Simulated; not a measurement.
# A series in volume per atom on ZrRu

Results calculated with an electronic-structure code, not measured. Periodic Kohn-Sham DFT of a crystal at fixed atoms; pressure and stress are positive in compression; the energy is the free energy less that of spherical unpolarised free atoms; site moments are those in the method's own spheres, positive along +z.

Cell of the first row (space group Pm-3m, No. 221):
```
ZrRu
1.0
      3.1837     0.0000     0.0000
      0.0000     3.1837     0.0000
      0.0000     0.0000     3.1837
Zr Ru
1 1
Direct
  0.50000 0.50000 0.50000
  0.00000 0.00000 0.00000
```

Settings of every row: method all-electron PAW; functional PBEsol; relativity scalar; k mesh 13x13x13; filling fermi-dirac; smearing width 0.08 eV; nucleus gaussian.

Atom start moment: 0 on all atoms.

| row | volume per atom (Å³) | pressure (GPa) |
| --- | --- | --- |
| 1 | 16.134 | 9.947 |
| 2 | 16.478 | ? |
| 3 | 16.821 | 0.765 |
| 4 | 16.992 | -1.249 |
| 5 | 17.164 | -3.158 |
| 6 | 17.336 | -4.97 |
| 7 | 17.507 | -6.689 |
| 8 | 17.851 | -9.865 |
| 9 | 18.194 | -12.719 |

Question: what pressure should row 2 give?

Worked fit of pressure. Take u = (V_r/V)^(2/3) − 1 with V_r = 17.25 Å³ an atom, which is twice the finite (Eulerian) strain; such expansions in the strain, on which the Birch-Murnaghan equation of state is built, carry the rest volume and the bulk modulus. The shown rows have u = 0.0456, 0.01693, 0.0101, 0.00334, -0.00331, -0.00981, -0.02257, -0.0349. Least squares give pressure = −4.0789 + 273.488 × u + 746.84 × u² GPa; a straight line predicts inner rows, each left out in turn, worse (root mean square 0.39 against 0.0064 GPa). The rows lie off it by 0.002, 0.000, -0.009, -0.001, 0.006, 0.001, 0.006, -0.005 (root mean square 0.0048 GPa). The pressure vanishes at u = 0.0144, or V = 16.89 Å³ an atom, and there the bulk modulus at fixed shape and fractions is B = −V dP/dV = (2/3)(1 + u) dP/du = 199 GPa. The withheld row has u = 0.03099, so the fit gives −4.0789 + 273.488 × (0.03099) + 746.84 × (0.03099)² = 5.114 GPa.

The calculation gave 5.118 GPa. The fit lies 0.004 GPa (0.018 % of the column's range) below it; its largest miss of a shown row is 0.009 GPa.

Run times: 9 timed runs behind this (inputs of 2 atoms) took 12 to 18 s of wall time each (median 14 s), on one thread of Intel Xeon 6975P-C (Granite Rapids) or Intel Xeon Platinum 8488C (Sapphire Rapids). Launch command: `dft run input.yaml --threads 1 --pin off --max-ram 3072MiB --backend cpu --events-out ev --progress --plain --runs-dir out`. The hosts were shared with other jobs. The program was a development build.
